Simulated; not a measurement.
Set up this calculation, as the native input.

```
Task                : band structure
Functional          : LDA
Potentials or basis : all-electron LAPW, scalar-relativistic
Cutoff              : 241 eV (chosen from the basis error)
Basis error allowed : 0.002 eV/atom
k mesh              : 7 × 7 × 7
Occupations         : fermi-dirac, width 0.05 eV
Spin                : no spin polarisation
```

NbRu3:

```xyz
4
Lattice="3.8851 0.0000 0.0000 0.0000 3.8851 0.0000 0.0000 0.0000 3.8851" Properties=species:S:1:pos:R:3 pbc="T T T"
Ru    1.9426    0.0000    1.9426
Ru    1.9426    1.9426    0.0000
Ru    0.0000    1.9426    1.9426
Nb    0.0000    0.0000    0.0000
```

The cell comes from a database or a generator and needn't be the stable form of this composition.

The input as run:

input.yaml

```yaml
crystal:
  lattice:
    - [3.88511099, 0.0, 0.0]
    - [0.0, 3.88511099, 0.0]
    - [0.0, 0.0, 3.88511099]
  atoms:
    - { symbol: Ru, position: [0.5, 0.0, 0.5] }
    - { symbol: Ru, position: [0.5, 0.5, 0.0] }
    - { symbol: Ru, position: [0.0, 0.5, 0.5] }
    - { symbol: Nb, position: [0.0, 0.0, 0.0] }
kpoints:
  mp_grid: { grid: [7, 7, 7] }
  band_path:
    path:
      - [0.0, 0.0, 0.0]
      - [0.0, 0.5, 0.0]
      - [0.5, 0.5, 0.0]
      - [0.0, 0.0, 0.0]
      - [0.5, 0.5, 0.5]
      - [0.0, 0.5, 0.0]
    npoints: 8
scf:
  occupations: { method: fermi_dirac, width: 0.05 }
hamiltonian:
  xc: lda
  pseudopotentials: { kind: all_electron, lapw: { basis_error: 0.002 } }
output:
  forces: true
  stress: true
  eigenvalues: true
```

Potentials or basis: all-electron LAPW, scalar-relativistic.

Run with:

```console
$ dft run input.yaml --threads 2 --pin off --max-ram 8192MiB --backend cpu --events-out ev --progress --plain --runs-dir out
```

It gave:

| Item | Value |
| --- | --- |
| Pressure | -12.6 GPa |
| Band gap along the path | none (metal or under the smearing width) |

Run time: 21 s on 2 threads of Arm Neoverse V2 (shared host), peak memory 0.42 GiB.
